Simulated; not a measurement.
CaF2 (Fluorite): the effect of functional

Crystal: CaF2 (Fluorite).

```
Ca F
1.0
     0.00000    2.71267    2.71267
     2.71267    0.00000    2.71267
     2.71267    2.71267    0.00000
Ca F
1 2
Cartesian
  0.0000 0.0000 0.0000
  4.0690 4.0690 4.0690
  1.3563 1.3563 1.3563
```

The cell isn't the ideal one: volume scaled by 0.98.

Alike in all runs:

```yaml
Program: an electronic-structure code
Task: single point
Potentials_or_basis: all-electron LAPW, scalar-relativistic
Basis_error_allowed: 0.002 eV/atom
k_mesh: 8 × 8 × 8
Occupations: fermi-dirac, width 0.05 eV
Spin: no spin polarisation
```

| functional | cutoff | gap on the mesh (eV) | pressure (GPa) |
| --- | --- | --- | --- |
| LDA | 242 eV (chosen from the basis error) | 7.03 | -4.9 |
| PBEsol | 243 eV (chosen from the basis error) | ? | ? |
| r2SCAN | 243 eV (chosen from the basis error) | 8.08 | 0.7 |

Problem. What does the run with functional PBEsol give?

Solution. gap on the mesh 7.22 eV; pressure -0.2 GPa.

A k mesh can miss the band edges.

Wall times with 3 atoms in the input: LDA single point, 3.8 s; r2SCAN single point, 5.4 s; PBEsol single point, 5.5 s. They ran on 2 threads of AMD EPYC 7R43 (Zen 3). The times give a sense of scale, and aren't a controlled comparison. The hosts were shared, and the program was a development build.
